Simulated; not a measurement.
The system is Co.

```xyz
2
Lattice="2.4874 0.0000 0.0000 -1.2437 2.1541 0.0000 0.0000 0.0000 4.0633" Properties=species:S:1:pos:R:3 pbc="T T T"
Co    0.0000    1.4361    3.0074
Co    1.2437    0.7180    1.0559
```

Program: an electronic-structure code. Alike in all runs: task single point; level PBEsol; potentials or basis built-in PAW; spin collinear, ferromagnetic start; cell as given; cutoff (eV) 420; smearing fermi-dirac 0.05 eV.

**Question.** Order these runs on this cell by their pressure, lowest first.
A. fixed moment (μB) 2.0; k mesh 10 × 10 × 6
B. fixed moment (μB) 3.0; k mesh 10 × 10 × 6
C. k mesh 12 × 12 × 7
D. fixed moment (μB) 6.0; k mesh 10 × 10 × 6
E. fixed moment (μB) 1.0; k mesh 10 × 10 × 6

**Answer.** E (-20.0 GPa), A (-16.8 GPa), B (-11.4 GPa), C (-9.3 GPa), D (35.2 GPa).

Caveats: the PAW data sets come from PBE, with cores solved anew for the run's functional, which leaves a small shift of forces and pressure; the total moment is fixed, so each spin has its own Fermi level (some runs); the thresholds are loose for stress (some runs); the pressure on the cell as given is tens of GPa (some runs).

Timing: 5 timed runs behind this (PBEsol single point; inputs of 2 atoms) needed 2.5 to 5.2 s of wall time each (median 3 s), on 2 threads of Arm Neoverse V2. Launch command: `dft run input.yaml --threads 2 --pin off --max-ram 5632MiB --backend cpu --events-out ev --progress --plain --runs-dir out`. The hosts were shared, and the program was a development build.
